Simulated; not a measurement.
# Y (P6_3/mmc): equation of state

Aim: energy against volume of Y in PBEsol, for its equilibrium volume and stiffness.

All numbers are computed with an electronic-structure code; they aren't measurements. Logs are shortened: lines on timing, memory, paths and dates and some standing lists are left out, and cuts for length are marked.

**1. The structure**

It takes space group P6_3/mmc (No. 194, hexagonal). Conventional cell: a = 3.643 Å, b = 3.643 Å, c = 11.844 Å, α = 90.00°, β = 90.00°, γ = 120.00°. Y (site symmetry -6m2) has 12 Y at 3.63 to 3.64 Å as nearest neighbours. Y (site symmetry -3m) is surrounded by 12 Y at 3.63 to 3.64 Å.

**2. Equation of state, PBEsol**

Potentials or basis: all-electron LAPW, scalar-relativistic.

This step only gathers the single runs of the series.

Results:

```
Equilibrium volume                        : 30.84 Å³/atom (rough: see the caveat)
Bulk modulus at fixed shape and positions : 41 GPa (rough)
```

Energy against volume, from the lowest point:
```
volume (Å³/atom)  energy (meV/atom)
          31.982               0.00
          32.663               7.69
          33.343              18.44
          34.024              31.99
          34.704              48.08
          35.385              66.51
          36.065              87.07
```

Caveat: the minimum lies near or beyond the end of the volumes run; the cell was scaled at fixed shape and fractional positions, which overstates the stiffness of a crystal with free parameters, most of all of layers and chains.

Cost: the PBEsol equation of state behind this (4 atoms in its input) needed 51 s (wall time) on 2 threads of Arm Neoverse V2. The host was shared, and the program was a development build.
